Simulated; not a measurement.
# ¹⁸¹Ta nuclear quadrupole resonance in Ta₂Sn₂O₇

Cell: a structure deposited in the COD, taken as it stands.

Space group Fd-3m:1 (No. 227); a = 10.4700 Å.

| site | Wyckoff | site symmetry | x | y | z |
| --- | --- | --- | --- | --- | --- |
| Ta | 16d | .-3m | 0.1250 | 0.1250 | 0.6250 |
| Sn | 16c | .-3m | 0.6250 | 0.6250 | 0.1250 |
| O9 | 8a | -43m | 0.5000 | 0.5000 | 0.0000 |
| O11 | 48f | 2.mm | 0.2000 | 0.5000 | 0.0000 |

One atom of each set is listed; the run and its k-mesh use a cell of 22 atoms with edges of 7.40, 7.40, 7.40 Å.

Computed with an electronic-structure code: DFT, r2SCAN, plane waves and PAW, scalar-relativistic, 500 eV cutoff, Γ-centred 4×4×4 k-points, Fermi–Dirac smearing 0.01 eV.

¹⁸¹Ta: I = 7/2, Q = 3170 mb (year-2017 value). Static lattice, zero field.

Q: At which frequencies do the ¹⁸¹Ta NQR lines lie?

A: For I = 7/2 and η = 0 the lines are |C_Q|/14 times 1, 2 and 3; η shifts the lowest up most.

```
site  atoms  V_zz (10²¹ V/m²)  C_Q (MHz)     η  line frequencies (MHz)
  Ta      4             19.29       1479  0.00     105.6, 211.2, 316.9
```

An axis of threefold or higher order runs through Ta, so V_zz lies along it and η is zero.

The largest force is 1.3 eV/Å, so the atoms aren't at the calculated equilibrium and relaxing them would move these values. Without spin–orbit coupling the gradients at and beside Ta can be off by some per cent, at some sites by more. With these PAW files V_zz is typically within 2 to 3 % of all-electron values, but misses above 10 % occur on Ta.

Hardware: 4 threads of Arm Neoverse N1 (aarch64; 36 cores open to the job, memory cap 8.0 GiB, no GPU), a shared host with a load of 0.9 a core. Wall time 31 s, CPU time 1.9 min, peak memory 1.9 GiB.
